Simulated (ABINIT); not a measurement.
Runs of ABINIT 10.8.3 (patched build) on NdN. The structure is cubic, space group Fm-3m (No. 225). The conventional cell has a = 5.132 Å, b = 5.132 Å, c = 5.132 Å, α = 90.00°, β = 90.00°, γ = 90.00°. Nd (site symmetry m-3m) is surrounded by 6 N at 2.57 Å. N (site symmetry m-3m) is surrounded by 6 Nd at 2.57 Å. 

```csv
level,potentials or basis,k mesh,mesh quality,gap on the mesh (eV),moment (μB)
LDA,JTH PAW LDA v2.0,5 × 5 × 5,coarse,none,2.98
PBEsol,JTH PAW PBE v2.0,4 × 4 × 4,coarse,none,2.91
LDA,JTH PAW LDA v2.0,7 × 7 × 7,not flagged,none,2.98
LDA,JTH PAW LDA v2.0,4 × 4 × 4,coarse,none,(a)
PBEsol,JTH PAW PBE v2.0,7 × 7 × 7,not flagged,none,2.97
PBEsol,JTH PAW PBE v2.0,5 × 5 × 5,coarse,none,2.94
```

Alike in all rows: task single point; spin collinear, ferromagnetic start; cell as given; cutoff (eV) 680; smearing fermi-dirac 0.05 eV.

Task: Estimate the missing entries.

Result: (a) 2.93.

Caveats: some runs use coarse meshes; the magnetic or orbital state may not be the lowest; spin-orbit coupling is left out, which moves the levels of the heavy elements; without U or exact exchange the f levels are misplaced, which can close gaps and shift moments and volumes.

A k mesh can miss the band edges, and the runs leave out spin-orbit coupling on Nd.

A gap of «none» marks a metal or a gap under the smearing width.

Runs at the PBE level aren't shown here.

Wall-clock times with 2 atoms in the input: LDA single point (3 runs), 18 to 49 s each; PBEsol single point (3 runs), 38 to 71 s each. They ran on one thread of Arm Neoverse V2. Launch command: `abinit run.abi > log 2>&1`. Each time covers all that its run computed. The hosts were shared, so the times are rough.
